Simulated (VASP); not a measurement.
A calculation with VASP 6.6.1 of TlCl (ASE script, structure from a CIF):

run.py

```python
from ase.calculators.vasp import Vasp
from ase.dft.bandgap import bandgap
from ase.io import read

atoms = read('TlCl.cif', primitive_cell=True, subtrans_included=False)
calc = Vasp(
    directory='calc',
    xc='pbe',
    pp='PBE',
    setups='minimal',
    prec='Accurate',
    encut=500,
    ediff=1e-06,
    ismear=0,
    sigma=0.05,
    lreal=False,
    lasph=True,
    nelm=60,
    algo='Normal',
    isif=2,
    lwave=False,
    lcharg=False,
    kpts=[7, 7, 7],
    gamma=True,
)
atoms.calc = calc

print('energy (eV):', atoms.get_potential_energy())
print('free energy (eV):', atoms.get_potential_energy(force_consistent=True))
print('forces (eV/A):')
print(atoms.get_forces())
print('stress (eV/A^3, Voigt):', atoms.get_stress())
print('Fermi level (eV):', calc.get_fermi_level())
gap, top, bottom = bandgap(calc)
print('band gap (eV):', gap, 'from (spin, k, band)', top, 'to', bottom)
```

File TlCl.cif:

```cif
data_TlCl
_cell_length_a 3.83400000
_cell_length_b 3.83400000
_cell_length_c 3.83400000
_cell_angle_alpha 90.00000000
_cell_angle_beta 90.00000000
_cell_angle_gamma 90.00000000
_space_group_name_H-M_alt 'Pm-3m'
_space_group_name_Hall '-P 4 2 3'
_space_group_IT_number 221
loop_
_space_group_symop_operation_xyz
'x,y,z'
'-x,-y,-z'
'-y,x,z'
'y,-x,-z'
'-x,-y,z'
'x,y,-z'
'y,-x,z'
'-y,x,-z'
'x,-y,-z'
'-x,y,z'
'-y,-x,-z'
'y,x,z'
'-x,y,-z'
'x,-y,z'
'y,x,-z'
'-y,-x,z'
'z,x,y'
'-z,-x,-y'
'z,-y,x'
'-z,y,-x'
'z,-x,-y'
'-z,x,y'
'z,y,-x'
'-z,-y,x'
'-z,x,-y'
'z,-x,y'
'-z,-y,-x'
'z,y,x'
'-z,-x,y'
'z,x,-y'
'-z,y,x'
'z,-y,-x'
'y,z,x'
'-y,-z,-x'
'x,z,-y'
'-x,-z,y'
'-y,z,-x'
'y,-z,x'
'-x,z,y'
'x,-z,-y'
'-y,-z,x'
'y,z,-x'
'-x,-z,-y'
'x,z,y'
'y,-z,-x'
'-y,z,x'
'x,-z,y'
'-x,z,-y'
loop_
_atom_site_label
_atom_site_type_symbol
_atom_site_symmetry_multiplicity
_atom_site_Wyckoff_symbol
_atom_site_fract_x
_atom_site_fract_y
_atom_site_fract_z
_atom_site_occupancy
Tl1 Tl 1 a 0.0000000000 0.0000000000 0.0000000000 1
Cl1 Cl 1 b 0.5000000000 0.5000000000 0.5000000000 1
```

Potentials or basis: VASP PAW PBE potentials, release 64 (Tl, Cl).

The run is started by

```sh
$ python run.py
```

Problem. Write the same calculation in another form: native input, structure from a POSCAR.

Solution. As run:

Contents of INCAR:

```
PREC = Accurate ; ENCUT = 500
EDIFF = 1E-6 ; ISMEAR = 0
SIGMA = 0.05 ; LREAL = False
LASPH = True ; NELM = 100
ALGO = Normal ; ISIF = 2
LWAVE = False ; LCHARG = True
GGA = PE ; LELF = True
LVHAR = True
```

The input KPOINTS:

```
Automatic mesh
0
Gamma
  7 7 7
```

POSCAR

```
TlCl
1.0
    3.8340000000      0.0000000000      0.0000000000
    0.0000000000      3.8340000000      0.0000000000
    0.0000000000      0.0000000000      3.8340000000
Tl Cl
1 1
Cartesian
    0.0000000000      0.0000000000      0.0000000000
    1.9170000000      1.9170000000      1.9170000000
```

Potentials or basis: VASP PAW PBE potentials, release 64 (Tl, Cl).

Launch:

```sh
$ cat potpaw_PBE.64/Tl/POTCAR potpaw_PBE.64/Cl/POTCAR > POTCAR
$ mpirun -np 1 vasp_std > vasp.out
```

Both were run:

|  | ASE script, structure from a CIF | native input, structure from a POSCAR |
| --- | --- | --- |
| Pressure | 0.6 GPa | 0.6 GPa |
| Band gap on the k mesh | 2.54 eV, direct | 2.54 eV, direct |

Keys that steer only the numerical path or the files written may differ.

Caveat: spin-orbit coupling is left out, which as a rule narrows the gap of such compounds by several tenths of an eV; an odd mesh through Γ misses points on the zone boundary, where band edges often lie.

Of two timed runs behind this (PBE single point; inputs of 2 atoms), the shorter took 5.5 s of wall time and the longer 8.2 s, on one MPI rank of Intel Xeon Platinum 8488C (Sapphire Rapids). The hosts were shared with other jobs.
